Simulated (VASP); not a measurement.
# What a higher ENCUT (eV) costs: Mössbauer parameters

VASP 6.6.1, PBE. In each row only this setting changes. Both runs of a row used the same kind of processor and as many cores (2 or 4) on a shared host; rows can differ in both.

| Material | Atoms | ENCUT (eV), loosest | Time (s) | ENCUT (eV), tightest | Time (s) | Ratio |
|---|---|---|---|---|---|---|
| SnO (P4/nmm) | 4 | 400 | 6.6 | 1000 | 23 | 3.4 |
| FeO (Fm-3m) | 2 | 400 | 16 | 1000 | 26 | 1.6 |
| SnS₂ (P-3m1) | 3 | 300 | 12 | 650 | 45 | 3.9 |
| AlFe (Pm-3m) | 2 | 300 | 23 | 700 | 48 | 2.1 |
| SnO₂ (P4_2/mnm) | 6 | 400 | 12 | 1000 | 52 | 4.4 |
| SnSe₂ (P-3m1) | 3 | 250 | 16 | 600 | 53 | 3.4 |
| SnSe (Pnma) | 8 | 250 | 19 | 600 | 70 | 3.6 |

The tightest run takes 1.6 to 4.4 times as long as the loosest, 3.4 times in the median. These times include fixed costs, such as the start and steps that the setting doesn't touch.

Hardware used for the timed runs behind this: 2 to 4 MPI ranks of AMD EPYC 9R45 (Zen 5) or Intel Xeon 6975P-C (Granite Rapids). The machines were shared with other jobs.
